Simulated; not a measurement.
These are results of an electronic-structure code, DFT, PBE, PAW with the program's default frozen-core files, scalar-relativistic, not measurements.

Fixed geometries (conventional cell, sites, source; prototypes and MP cells may be hypothetical) and settings:

CuCl: F-43m, a = 5.42 Å, b = 5.42 Å, c = 5.42 Å, α = 90.00°, β = 90.00°, γ = 90.00°; Cu 4a (0.000 0.000 0.000), Cl 4c (0.250 0.250 0.250); COD 9013925, reported; 11×11×11 k mesh, smearing 0.03 eV, no spin
YCl: R-3m, a = 3.75 Å, b = 3.75 Å, c = 27.53 Å, α = 90.00°, β = 90.00°, γ = 120.00°; Y 6c (0.000 0.000 0.217), Cl 6c (0.333 0.667 0.055); COD 4344519, reported; 8×8×8 k mesh, smearing 0.02 eV, no spin
AuCl: F-43m, a = 6.02 Å, b = 6.02 Å, c = 6.02 Å, α = 90.00°, β = 90.00°, γ = 90.00°; Au 4a (0.000 0.000 0.000), Cl 4d (0.250 0.250 0.750); zincblende type, relaxed by us; 13×13×13 k mesh, smearing 0.08 eV, no spin
CsCl: F-43m, a = 7.82 Å, b = 7.82 Å, c = 7.82 Å, α = 90.00°, β = 90.00°, γ = 90.00°; Cs 4a (0.000 0.000 0.000), Cl 4d (0.250 0.250 0.750); zincblende type, relaxed by us; 10×10×10 k mesh, smearing 0.03 eV, no spin
RbCl: F-43m, a = 7.41 Å, b = 7.41 Å, c = 7.41 Å, α = 90.00°, β = 90.00°, γ = 90.00°; Rb 4a (0.000 0.000 0.000), Cl 4d (0.250 0.250 0.750); zincblende type, relaxed by us; 11×11×11 k mesh, smearing 0.05 eV, no spin

Semilocal functionals give too small gaps and can close them; gaps under 0.4 eV may also close off the mesh.

Spin–orbit coupling is left out, though it moves levels of the heavy atoms by tenths of an eV or more.

The table gives the Bader charge on Cl.

```json
{"compound": "CuCl (F-43m)", "charge": "-0.60 e", "gap": "0.53 eV"}
{"compound": "YCl (R-3m)", "charge": "?", "gap": "none"}
{"compound": "AuCl (F-43m)", "charge": "?", "gap": "none"}
{"compound": "CsCl (F-43m)", "charge": "-0.85 e", "gap": "4.33 eV"}
{"compound": "RbCl (F-43m)", "charge": "-0.85 e", "gap": "4.46 eV"}
```

What belongs in the row "YCl (R-3m)", column "charge"?

-0.79 e.

Give the missing entry: row "AuCl (F-43m)", column "charge".

-0.37 e.

Run times: 5 timed runs behind this (inputs of 2 to 4 atoms) took 16 to 40 s of wall time each (median 21 s), on one thread of Arm Neoverse V2 (where recorded). Some hosts were shared with other jobs. The program was a development build.
